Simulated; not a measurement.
**SrGaSiH: strain and displacement**

```
Sr Ga Si H
1.0
     4.18810    0.00000    0.00000
    -2.09405    3.62700    0.00000
     0.00000    0.00000    5.00250
Sr Ga Si H
1 1 1 1
Direct
  0.00000 0.00000 0.00000
  0.66667 0.33333 0.54940
  0.33333 0.66667 0.44440
  0.66667 0.33333 0.90310
```

Atoms are numbered in the order listed.

The cell is COD entry 4124020, as deposited and not checked against the literature; nothing was relaxed.

Level of theory: DFT, PBEsol, all-electron PAW with datasets made for the crystal, scalar-relativistic.

The runs use a Γ-centred 7×7×5 k mesh, Fermi–Dirac smearing of 0.02 eV, cutoff 340 eV (chosen by the program for this cell), no spin polarisation.

The unchanged cell is at -2.37 GPa.

Semilocal functionals give too small gaps.

x, y and z are the Cartesian axes of the cell as listed; fractional coordinates follow a strain, and an engineering shear is twice the off-diagonal strain component.

Vzz stands for the principal value of largest size of the field-gradient tensor, whatever its axis.

No spin–orbit coupling: at heavy atoms the gradients can be off by tens of per cent for that reason.

Q: One change gave: energy change +2 meV/atom; stress change (xx, yy, zz, yz, xz, xy) 0.34, -0.27, 0.05, -0.78, -0.47, -0.84 GPa, compression positive; change of the force on Si3 (-0.015, 0.061, 0.001) eV/Å; Vzz in 10²¹ V/m²: Sr1 3.41 → 3.46 (η = 0.24), Ga2 5.81 → 5.79 (η = 0.15), Si3 -2.68 → -2.71 (η = 0.18), H4 0.27 → 0.27 (η = 0.04); gap on the k mesh 0.66 → 0.56 eV. Which change was it?
A. equal xy, yz and zx engineering shear strains of +2 %
B. equal xy, yz and zx engineering shear strains of -1 %
C. equal xy, yz and zx engineering shear strains of -2 %
D. equal xy, yz and zx engineering shear strains of +1 %

A: A. For equal xy, yz and zx engineering shear strains of -2 %: energy change +2 meV/atom; stress change (xx, yy, zz, yz, xz, xy) -0.30, 0.37, 0.05, 0.80, 0.47, 0.83 GPa, compression positive; change of the force on Si3 (0.010, -0.058, 0.001) eV/Å; Vzz in 10²¹ V/m²: Sr1 3.41 → 3.46 (η = 0.25), Ga2 5.81 → 5.80 (η = 0.15), Si3 -2.68 → -2.71 (η = 0.16), H4 0.27 → 0.27 (η = 0.04); gap on the k mesh 0.66 → 0.51 eV. For equal xy, yz and zx engineering shear strains of -1 %: energy change under 1 meV/atom; stress change (xx, yy, zz, yz, xz, xy) -0.15, 0.17, 0.01, 0.40, 0.23, 0.42 GPa, compression positive; change of the force on Si3 (0.005, -0.030, 0.000) eV/Å; Vzz in 10²¹ V/m²: Sr1 3.41 → 3.43 (η = 0.12), Ga2 5.81 → 5.80 (η = 0.08), Si3 -2.68 → -2.69 (η = 0.08), H4 0.27 → 0.27 (η = 0.02); gap on the k mesh 0.66 → 0.61 eV. For equal xy, yz and zx engineering shear strains of +1 %: energy change under 1 meV/atom; stress change (xx, yy, zz, yz, xz, xy) 0.17, -0.15, 0.01, -0.39, -0.24, -0.42 GPa, compression positive; change of the force on Si3 (-0.007, 0.030, 0.000) eV/Å; Vzz in 10²¹ V/m²: Sr1 3.41 → 3.43 (η = 0.12), Ga2 5.81 → 5.80 (η = 0.08), Si3 -2.68 → -2.69 (η = 0.09), H4 0.27 → 0.27 (η = 0.02); gap on the k mesh 0.66 → 0.62 eV.

Timing: 5 timed runs behind this (inputs of 4 atoms) needed 51 to 76 s of wall time each (median 75 s), on one thread of AMD EPYC 7R43 (Zen 3). Launch command: `dft run input.yaml --threads 1 --pin off --max-ram 4096MiB --backend cpu --events-out ev --progress --plain --runs-dir out`. The hosts were shared, so the times are rough. The program was a development build.
